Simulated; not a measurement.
# Energy ranking of PdF4 structures

The calculation used DFT PBE, scalar-relativistic, plane waves, PAW. Settings: cutoff 420 eV, Γ-centred meshes no coarser than 0.19 Å⁻¹ for metals and 0.3 Å⁻¹ for insulators (2π included), Gaussian smearing.

All energies are static (0 K, no zero-point motion). The comparison covers the computed candidates alone. The k mesh leaves about 4 meV/atom of noise in metals. No dispersion correction is applied, so the spacing between layers, chains or molecules is poorly fixed, and with it the volume and density (PdF4 Cmmm). No run is spin-polarised.

```csv
#,started from,space group,atoms,V (Å³/atom),ΔE (meV/atom),gap on mesh (eV)
1,database cell,Fdd2 (No. 43),10,13.6,0,0.80
2,a random cell,Cmmm (No. 65),5,16.9,599,0.00
```

The lowest structure: Space group Fdd2 (No. 43), orthorhombic, a = 9.399 Å, b = 9.432 Å, c = 6.129 Å. Pd has 2 F at 1.86 Å and 4 F at 1.97–2.06 Å; F on Wyckoff site b (4 atoms of the primitive cell) is coordinated by 1 Pd at 1.86 Å; F on Wyckoff site b (4 atoms of the primitive cell) has 2 Pd at 1.97–2.06 Å. Its energy against the elements is -1.184 eV/atom. Energies over the elements count from the lowest elemental structures computed at the same level (F₂ as a molecule), with no empirical corrections.

```xyz
10
Lattice="0.0000 4.7161 3.0645 4.6997 0.0000 3.0645 4.6997 4.7161 0.0000" Properties=species:S:1:pos:R:3 pbc="T T T"
Pd    2.3499    2.3581    1.4875
Pd    4.6997    4.7161    6.0844
F     3.7379    3.7657    4.8055
F     5.6616    5.6665    4.8055
F     1.3876    3.3114    3.0413
F     3.3121    1.4047    3.0413
F     5.6620    5.6695    1.5091
F     3.7375    3.7627    1.5091
F     6.0877    3.3085    3.2733
F     3.3117    6.1237    3.2733
```

The second: Space group Cmmm (No. 65), orthorhombic, a = 5.697 Å, b = 10.758 Å, c = 2.749 Å. Around Pd lie 8 F at 2.14 Å and 2 Pd at 2.75 Å; around F lie 2 Pd at 2.14 Å and 2 F at 2.32 Å (next F at 2.75 Å).

Run times: 7 of the runs behind this took 3.8 s to 4.7 min of wall time each (median 25 s), on 1 to 2 threads of various Arm Neoverse and Intel Xeon processors (where recorded). Of these: PBE relaxation (2 atoms), 25 s on one thread; PBE cell relaxation (4 runs), 4.3 s to 4.7 min each on 1 to 2 threads. Launch command of the longest: `dft run input.yaml --threads 1 --pin off --max-ram 2560MiB --backend cpu --events-out ev --progress --plain --runs-dir out`. Each time covers all that its run computed. Some hosts were shared, so the times are rough. The program was a development build.
